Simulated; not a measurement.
Property card for CdAu

Method: DFT PBE, scalar-relativistic, plane waves, PAW.

Cutoff 420 eV; k points 12×12×12 on the computed 2-atom cell (Γ-centred); Gaussian smearing, width 0.10 eV; no spin polarisation.

The structure is relaxed at this level of theory with its symmetry kept.

```cif
data_structure
_symmetry_space_group_name_H-M 'P 1'
_symmetry_Int_Tables_number 1
_cell_length_a 3.3882
_cell_length_b 3.3882
_cell_length_c 3.3882
_cell_angle_alpha 90.000
_cell_angle_beta 90.000
_cell_angle_gamma 90.000
_cell_volume 38.90
loop_
_atom_site_label
_atom_site_type_symbol
_atom_site_fract_x
_atom_site_fract_y
_atom_site_fract_z
_atom_site_occupancy
Cd1 Cd 0.50000 0.50000 0.50000 1
Au1 Au 0.00000 0.00000 0.00000 1
```

| Property | Result |
| --- | --- |
| Space group | Pm-3m (No. 221) |
| Volume per atom | 131.2 bohr³ |
| Formation energy from the elements' standard states (uncorrected) | -0.181 eV/atom |
| Kohn–Sham band gap | none (metal) |
| Density of states at the Fermi level | 0.53 states/eV per cell |
| Bader charges (e) | Cd (1 in the cell) 0.51, Au (1 in the cell) -0.51 |

Spin-orbit coupling is left out, which matters for the bands of heavy elements.

Timing: 3 timed runs behind this took 5.2 to 13 s of wall time each, on one thread of Intel Xeon Platinum 8559C (Emerald Rapids), where recorded. Among them: PBE single point, 13 s. Some hosts were shared, so the times are rough. The program was a development build.
